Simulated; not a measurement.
MoPt: do energies and stresses tell the same story?

The calculation used DFT PBE, scalar-relativistic, plane waves, PAW.

Cutoff 420 eV; k points 10×16×8 on the computed 4-atom cell (Γ-centred); Gaussian smearing, width 0.10 eV; no spin polarisation.

Relaxed cell: Pmma, a = 4.502 Å, b = 2.749 Å, c = 4.970 Å, α = 90.00°, β = 90.00°, γ = 90.00°, 4 atoms in the primitive cell. Whether it is the stable form of this composition wasn't checked.

Energies at zero smearing and pressures from the stress tensor, at volumes with shape and atoms relaxed:
```json
{"V (Å³/atom)": "13.530", "E − E(first) (meV/atom)": "0.00", "P (GPa)": "47.60"}
{"V (Å³/atom)": "13.992", "E − E(first) (meV/atom)": "-114.45", "P (GPa)": "32.42"}
{"V (Å³/atom)": "14.453", "E − E(first) (meV/atom)": "-188.80", "P (GPa)": "19.67"}
{"V (Å³/atom)": "14.914", "E − E(first) (meV/atom)": "-229.48", "P (GPa)": "8.97"}
{"V (Å³/atom)": "15.375", "E − E(first) (meV/atom)": "-241.90", "P (GPa)": "-0.01"}
{"V (Å³/atom)": "15.837", "E − E(first) (meV/atom)": "-230.62", "P (GPa)": "-7.53"}
{"V (Å³/atom)": "16.298", "E − E(first) (meV/atom)": "-199.53", "P (GPa)": "-13.81"}
{"V (Å³/atom)": "16.913", "E − E(first) (meV/atom)": "-132.87", "P (GPa)": "-20.57"}
```

Problem. Check P = −dE/dV between neighbouring volumes, and get the bulk modulus from the pressures alone.

Solution. With 1 eV/Å³ = 160.2 GPa:
```json
{"middle V (Å³/atom)": "13.761", "−ΔE/ΔV (GPa)": "39.755", "mean P (GPa)": "40.008"}
{"middle V (Å³/atom)": "14.222", "−ΔE/ΔV (GPa)": "25.824", "mean P (GPa)": "26.042"}
{"middle V (Å³/atom)": "14.684", "−ΔE/ΔV (GPa)": "14.129", "mean P (GPa)": "14.318"}
{"middle V (Å³/atom)": "15.145", "−ΔE/ΔV (GPa)": "4.313", "mean P (GPa)": "4.479"}
{"middle V (Å³/atom)": "15.606", "−ΔE/ΔV (GPa)": "-3.916", "mean P (GPa)": "-3.769"}
{"middle V (Å³/atom)": "16.067", "−ΔE/ΔV (GPa)": "-10.799", "mean P (GPa)": "-10.670"}
{"middle V (Å³/atom)": "16.606", "−ΔE/ΔV (GPa)": "-17.365", "mean P (GPa)": "-17.192"}
```

The two differ by 0.25 GPa at most. The mean of two end pressures misses the average over a step by about ΔV² P″/12, up to 0.22 GPa here; with that taken off 0.04 GPa remains. The stress is the derivative of the free energy, not of the energy at zero smearing, and with free energies 0.01 GPa remains. Around V = 15.375 Å³/atom, the two neighbours give B = −V ΔP/ΔV = 15.375 × 16.50 / 0.923 = 274.9 GPa, against B0 = 273.1 GPa from the Birch–Murnaghan fit of the energies.

Spin–orbit coupling is left out, which can shift energies with elements as heavy as these.

Wall time of the runs with 4 atoms in the input, where recorded: PBE fixed-volume relaxation (7 runs), 58 to 84 s each on one thread of Intel Xeon Platinum 8559C (Emerald Rapids); PBE single point, 72 s on one thread of Intel Xeon 6975P-C (Granite Rapids); PBE cell relaxation, 77 s on one thread of Intel Xeon 6975P-C (Granite Rapids). Launch command: `dft run input.yaml --threads 1 --pin off --max-ram 2560MiB --backend cpu --events-out ev --progress --plain --runs-dir out`. This isn't a like-for-like benchmark. The hosts were shared with other jobs. The program was a development build.
